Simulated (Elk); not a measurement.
**Sc: computed DOS**

```
Sc
1.0
    -3.08801    3.08801    2.70624
     3.08801   -3.08801    2.70624
     3.08801    3.08801   -2.70624
Sc
4
Direct
  0.16373 0.33627 0.50000
  0.66373 0.16373 0.82746
  0.33627 0.83627 0.17254
  0.83627 0.66373 0.50000
```

The conventional cell has a = 6.176 Å, b = 6.176 Å, c = 5.412 Å, α = 90.00°, β = 90.00°, γ = 90.00°. Sc (atom 1) has 7 Sc at 2.86 to 3.27 Å as nearest neighbours.

Structure from Materials Project entry mp-567308 (possibly hypothetical), not relaxed further.

All numbers below come from DFT, PBE, all-electron APW+lo, Dirac cores, scalar-relativistic bands (Elk 11.2.3 with local patches).

Numerical set-up: a Γ-centred 7×7×7 k mesh, Fermi–Dirac smearing of 0.0544 eV, R·Kmax = 8 on the mean sphere radius, lmax = 10, no spin polarisation; no run of a second program bears this one out, and levels, gaps and moments can depend on Elk's basis and start.

States per eV and cell, averaged over 0.6 eV, from -4.9 to 5.9 eV, with energies (bin centres) from the Fermi level; empty bins are left out. The partial columns, the largest 5 alone, are parts inside the muffin-tin spheres by angular momentum, or the part between the spheres (interstitial), summed over atoms of an element.

```csv
E (eV),total,Sc d,interstitial,Sc p,Sc s,Sc f
-4.8,0.14,0.00,0.11,0.00,0.03,0.00
-4.2,0.48,0.00,0.36,0.01,0.10,0.00
-3.6,0.79,0.02,0.59,0.03,0.15,0.00
-3.0,1.25,0.05,0.92,0.06,0.22,0.00
-2.4,1.03,0.08,0.73,0.06,0.16,0.00
-1.9,2.32,0.36,1.55,0.13,0.26,0.00
-1.3,3.97,1.18,2.34,0.16,0.28,0.00
-0.7,5.23,2.09,2.78,0.21,0.15,0.00
-0.1,6.97,3.33,3.25,0.34,0.04,0.01
0.5,4.72,2.40,2.04,0.24,0.04,0.01
1.0,9.03,5.46,3.22,0.27,0.05,0.02
1.6,9.69,6.41,2.95,0.27,0.04,0.02
2.2,5.43,3.96,1.34,0.11,0.01,0.01
2.8,6.41,5.08,1.22,0.06,0.02,0.02
3.3,8.37,7.09,1.17,0.06,0.03,0.02
3.9,9.46,8.26,1.07,0.07,0.04,0.01
4.5,4.47,3.43,0.83,0.15,0.05,0.01
5.1,2.20,1.47,0.56,0.13,0.04,0.00
5.7,1.31,0.78,0.41,0.10,0.03,0.00
```

Q: Which of the resolved shells contributes most within 0.3 eV of the Fermi level?

A: Sc d, with 48 % of all states there; Sc p follows with 5 %.

Q: Where is the centre of the filled Sc d states between -15 eV and the top of the filled states?

A: -0.73 eV from the Fermi level.

The Elk run behind this (4 atoms in its input) took 2.4 min (wall time) on one thread (processor not recorded).
